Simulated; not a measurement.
**CaF2 with Cu replacing Ca — gradients around a point defect**

Defect: Cu replacing Ca, cell charge -1, 24 atoms; a supercell of CaF2 (fluorite type, Fm-3m) built from a refined structure from the COD, with all atoms left at the host's positions.

Space group Fm-3m (No. 225); a = 10.9240 Å.

| site | Wyckoff | site symmetry | x | y | z |
| --- | --- | --- | --- | --- | --- |
| Cu | 4a | m-3m | 0.0000 | 0.0000 | 0.0000 |
| Ca2 | 24d | m.mm | 0.2500 | 0.2500 | 0.0000 |
| Ca8 | 4b | m-3m | 0.5000 | 0.5000 | 0.5000 |
| F9 | 32f | .3m | 0.1250 | 0.1250 | 0.1250 |
| F12 | 32f | .3m | 0.6250 | 0.3750 | 0.3750 |

One atom of each set is listed; the run and its k-mesh use a cell of 24 atoms with edges of 7.72, 7.72, 7.72 Å.

Level of theory: DFT, PBE, plane waves and PAW, scalar-relativistic, 420 eV cutoff, Γ-centred 3×3×3 k-points, Fermi–Dirac smearing 0.01 eV, cell charge -1.

C_Q = eQV_zz/h, which is 24.18 MHz for Q = 1 b and V_zz = 10²¹ V/m²; η = (V_xx − V_yy)/V_zz.

Moments used: Q(63Cu) = -220.0 mb; Q(43Ca) = -40.80 mb. A dash for C_Q marks nuclei without such a moment.

Task: What gradients do the nuclei at and around the defect feel?

Result: The run is not spin-polarised.

```tsv
site	atoms alike	distance (Å)	to the next image (Å)	V_zz (10²¹ V/m²)	η	C_Q (MHz)
Cu	1	0.00	7.72	0.00	–	0
F9	8	2.37	5.95	0.62	0.00	–
Ca2	6	3.86	3.86	-0.72	0.87	0.715
F12	8	4.53	4.53	0.20	0.00	–
Ca8	1	5.46	5.46	0.00	–	0
```

In the pure host every site is cubic and has no gradient, so all of these come from the defect and its images.

The impurity has 8 F at 2.37 Å.

The defect repeats with the cell of 24 atoms, so it feels its images. Ca2, F12 and Ca8 lie about as near to a second image as to the first, so V_zz and η there (zeros too) aren't those beside a lone defect. A uniform background compensates the cell's charge. The neighbours have not yet relaxed around the defect (largest force 0.53 eV/Å), and relaxing can change the values around it severalfold. Where η is near 1 the sign of V_zz means little.

Hardware: 1 thread of Intel Xeon 6975P-C (Granite Rapids) (x86_64; 16 cores open to the job, memory cap 3.0 GiB, no GPU), a shared host with a load of 0.2 a core. Wall time 10 s, CPU time 10 s, peak memory 0.72 GiB.
